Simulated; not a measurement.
ZnIn₂Te₄ (I-4) from a database of computed structures, relaxed with r2SCAN. Space group I-4 (No. 82), tetragonal; conventional cell a = 6.202 Å, c = 12.491 Å, 34.32 Å³ an atom. Zn has 4 Te at 2.67 Å; In has 4 Te at 2.82 Å; Te has 1 Zn at 2.67 Å and 2 In at 2.82 Å.

3 runs of a PAW code on this cell differ in the functional (and in the settings that go with it). Levels are in eV from each run's valence top; v1 is the last filled band, c1 the first empty one.

Run A, mean stress 0.0 GPa (compression positive):

| point | v2 | v1 | c1 | c2 |
| --- | --- | --- | --- | --- |
| Γ | 0.00 | 0.00 | 1.36 | 1.92 |
| X | -0.55 | -0.48 | 1.51 | 1.74 |
| P | -0.55 | -0.54 | 1.94 | 1.97 |
| N | -1.04 | -0.63 | 2.67 | 2.91 |
| M | -0.86 | -0.86 | 1.65 | 1.68 |
| S | -0.83 | -0.62 | 2.16 | 2.83 |

Run B, mean stress -2.3 GPa (compression positive):

| point | v2 | v1 | c1 | c2 |
| --- | --- | --- | --- | --- |
| Γ | 0.00 | 0.00 | 0.75 | 1.51 |
| X | -0.55 | -0.52 | 1.04 | 1.27 |
| P | -0.56 | -0.56 | 1.50 | 1.54 |
| N | -1.03 | -0.63 | 2.26 | 2.48 |
| M | -0.86 | -0.86 | 1.27 | 1.29 |
| S | -0.83 | -0.62 | 1.75 | 2.39 |

Run C, mean stress +2.9 GPa (compression positive):

| point | v2 | v1 | c1 | c2 |
| --- | --- | --- | --- | --- |
| Γ | 0.00 | 0.00 | 7.18 | 7.54 |
| X | -0.72 | -0.64 | 7.24 | 7.46 |
| P | -0.74 | -0.69 | 7.69 | 7.71 |
| N | -1.30 | -0.90 | 8.69 | 8.94 |
| M | -1.19 | -1.19 | 7.22 | 7.26 |
| S | -1.05 | -0.87 | 7.86 | 8.72 |

**Question.** Match the runs to LDA, r2SCAN, Hartree-Fock.

**Answer.** A is r2SCAN, B is LDA, C is Hartree-Fock. In order of the gap: LDA 0.75, r2SCAN 1.36, Hartree-Fock 7.18 eV. The stress vanishes for r2SCAN, which relaxed the cell.

No spin polarisation and no zero-point or thermal motion.

No spin-orbit coupling is included; it can move band edges with weight on the heavy atoms by tenths of an eV.

The program warns that its thresholds are loose for a hybrid's stress.

Cost: 6 timed runs behind this (inputs of 7 atoms) needed 21 s to 2.9 min of wall time each (median 68 s), on 2 threads of AMD EPYC 7R13 (Zen 3), plus one NVIDIA H100 GPU for one of the runs. Of these: LDA single point, 21 s on 2 threads; r2SCAN single point, 44 s on 2 threads; r2SCAN relaxation, 2.7 min on 2 threads. The times give a sense of scale, and aren't a controlled comparison. The hosts were shared, and the program was a development build.
